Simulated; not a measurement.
Calculated with an electronic-structure code: BaY2NiO5, settings compared

input.yaml:

```yaml
crystal:
  lattice:
    - [0.0, 5.740152, 0.0]
    - [3.747389, 0.0, 0.0]
    - [1.873695, 2.870076, -5.641012]
  atoms:
    - { symbol: Ba, position: [0.5, 0.0, 0.0] }
    - { symbol: "Y", position: [0.2027, 0.2027, 0.5946] }
    - { symbol: "Y", position: [0.7973, 0.7973, 0.4054] }
    - { symbol: Ni, position: [0.0, 0.5, 0.0] }
    - { symbol: O, position: [0.3895, 0.6487, 0.7026] }
    - { symbol: O, position: [0.9079, 0.6487, 0.7026] }
    - { symbol: O, position: [0.6105, 0.3513, 0.2974] }
    - { symbol: O, position: [0.0921, 0.3513, 0.2974] }
    - { symbol: O, position: [0.0, 0.0, 0.0] }
  symmetry: { tolerance: 0.0003 }
kpoints:
  mp_grid: { grid: [5, 5, 5], shift: [0, 0, 0] }
magnetization:
  spin_polarized: false
scf:
  occupations: { method: cold, width: 0.1003 }
hamiltonian:
  pseudopotentials: { kind: paw }
  xc: r2scan
basis:
  ecutwfc: 500
output:
  forces: true
  stress: true
  eigenvalues: true
```

Run with:

```bash
dft run input.yaml --threads 1 --pin off --max-ram 2560MiB --backend cpu --events-out ev --progress --plain --runs-dir out
```

Origin of the cell: a database entry, scaled a little.

Output of this run (shortened):

```
SCF iter   1: F=—  HF=-22385.189097 eV  Δρ=2.69e-2  dr2=3.46e-1  dr2_τ=3.47e-1  defer=27
SCF iter   2: F=—  HF=-22385.476269 eV  S|Δr|=    0.00e0  Δρ=1.09e-2  dr2=6.67e-2  dr2_τ=5.43e-3  defer=77
SCF iter   3: F=—  HF=-22385.474645 eV  S|Δr|=    0.00e0  Δρ=1.03e-2  dr2=7.41e-2  dr2_τ=2.36e-3  defer=77
SCF iter   4: F=—  HF=-22385.462723 eV  S|Δr|=    0.00e0  Δρ=3.15e-3  dr2=5.18e-3  dr2_τ=3.93e-4  defer=74
SCF iter   5: F=—  HF=-22385.462627 eV  S|Δr|=    0.00e0  Δρ=3.94e-3  dr2=4.01e-3  dr2_τ=1.55e-4  defer=74
[… 3 lines left out …]
SCF iter   9: F=—  HF=-22385.461758 eV  S|Δr|=    0.00e0  Δρ=4.25e-5  dr2=2.97e-6  dr2_τ=1.31e-7  defer=74
SCF iter  10: F=—  HF=-22385.461758 eV  S|Δr|=    0.00e0  Δρ=2.83e-5  dr2=8.63e-7  dr2_τ=2.56e-8  defer=74
SCF iter  11: F=—  HF=-22385.461757 eV  S|Δr|=    0.00e0  Δρ=1.94e-5  dr2=3.03e-7  dr2_τ=1.98e-8  defer=74
SCF iter  12: F=—  HF=-22385.461757 eV  S|Δr|=    0.00e0  Δρ=1.10e-5  dr2=1.17e-7  dr2_τ=1.94e-9  defer=74
SCF iter  13: F=-22385.461757 eV  HF=-22385.461757 eV  S|Δr|=    0.00e0  Δρ=2.87e-6  dr2=1.13e-8  dr2_τ=2.71e-10
SCF 1 converged in 13 iterations: F = -22385.461757 eV  dr2 = 1.13e-8
SCF converged after 13 iterations
Stability not checked: this state was not tested for a lower state beside it, because cold or Methfessel-Paxton smearing, or corrected tetrahedra, fill the levels in a way that the test cannot read (fill_not_monotonic; […]
Free energy (F): -22385.461757 eV
Harris-Foulkes:  -22385.461757 eV  (|F-HF|=6.24e-9)
Internal energy: -22385.455924 eV  (E = F + TS)
E sigma→0 (E₀):  -22385.459813 eV
Entropy (-TS):   -0.005834 eV (-0.648 meV/atom)
Fermi energy:    12.650131 eV
--- Per-component energies (eV) ---
  E_band       = -528.739192
  E_kinetic    = 1948.640693
  E_local      = -8229.873781  (includes V_loc(G=0)·N_el)
  E_nonlocal   = 1041.168806
  E_hartree    = 3385.664269
  E_xc         = -946.344651
  E_vxc        = -1246.139747  (∫ρ·V_xc dr)
  E_paw        = -13383.368235  (= ΣΔE_a)
  E_vpaw       = -887.473030  (= ΣTr[D̂ρ^β])
  E_aug_tail   = 0.005547  (compensation charges beyond the density's cutoff)
  E_vtau       = 73.608610  (kinetic-family band-sum trace: ∫τ·v_τ [+ j·A + Jᵃ·Aᵃ] dr)
  E_ewald      = -6200.651308
  E_core_change = -0.697264  (= ΣΔE_core)
  E_smearing   = -0.005834  (= −TS)
  Σ components = -22385.461757   (vs F -22385.461757, Δ=0.00e0)
--- Forces (eV/Å), atoms counted from 1 ---
[… 4 lines left out …]
  atom   5  O     -0.000000    -0.043168     0.111320
  atom   6  O     -0.000000     0.043168     0.111320
  atom   7  O      0.000000     0.043168    -0.111320
  atom   8  O      0.000000    -0.043168    -0.111320
  atom   9  O     -0.000000     0.000000     0.000000
  max |Σ_I F_I| component: 6.94e-18 eV/Å
--- Stress (GPa, compression-positive) ---
       -3.916154      -0.000000      -0.000000
       -0.000000       1.321183       0.000000
       -0.000000       0.000000       2.923596
  P = ⅓ Tr σ = 0.1095 GPa (1.095 kbar)
```

The same input was run again with these changes:

1. `kpoints.mp_grid.grid` [5, 5, 5] → [3, 3, 3]; `crystal.symmetry` { tolerance: 0.0003 } → { detect: false }
2. `basis.ecutwfc` 500 → "200 eV"
3. `basis.ecutrho_ratio` default → 6; `scf.occupations.width` 0.1003 → 0.005
4. `hamiltonian.hubbard` default → { sites: [{ species: "Y", l: d, u_eff: 1.0 }], double_counting: fll }; `scf.convergence.dr2_threshold` default → 1.0e-06

```json
{"run": "base", "end": "converged", "SCF iterations": "13", "P (GPa)": "0.11", "max force component (eV/Å)": "0.111", "moment (μB)": "–", "ΔE(σ→0) (meV/atom)": "0"}
{"run": "1", "end": "converged", "SCF iterations": "11", "P (GPa)": "0.02", "max force component (eV/Å)": "0.091", "moment (μB)": "–", "ΔE(σ→0) (meV/atom)": "-13.92"}
{"run": "2", "end": "converged", "SCF iterations": "11", "P (GPa)": "-0.45", "max force component (eV/Å)": "0.189", "moment (μB)": "–", "ΔE(σ→0) (meV/atom)": "5170.23"}
{"run": "3", "end": "converged", "SCF iterations": "14", "P (GPa)": "0.09", "max force component (eV/Å)": "0.119", "moment (μB)": "–", "ΔE(σ→0) (meV/atom)": "0.09"}
{"run": "4", "end": "converged", "SCF iterations": "12", "P (GPa)": "1.05", "max force component (eV/Å)": "0.067", "moment (μB)": "–", "ΔE(σ→0) (meV/atom)": "–"}
```

Energies are compared only where functional, datasets, charge and starting cell are the same.

Not properties of the system: run 1 (too coarse or loose: `kpoints.mp_grid.grid` = [3, 3, 3]), run 2 (too coarse or loose: `basis.ecutwfc` = "200 eV").

Caveats of the base run: no spin polarisation, so a magnetic state may lie lower; the k mesh is coarse if the cell is a metal.

Run 2: the cutoff lies below the datasets' advice.
Run 4: the SCF threshold is loose for forces.

The base run ran for 43 s on 1 thread of Arm Neoverse V1, with other jobs on the host, peak memory 0.77 GiB, from the program's own first density.
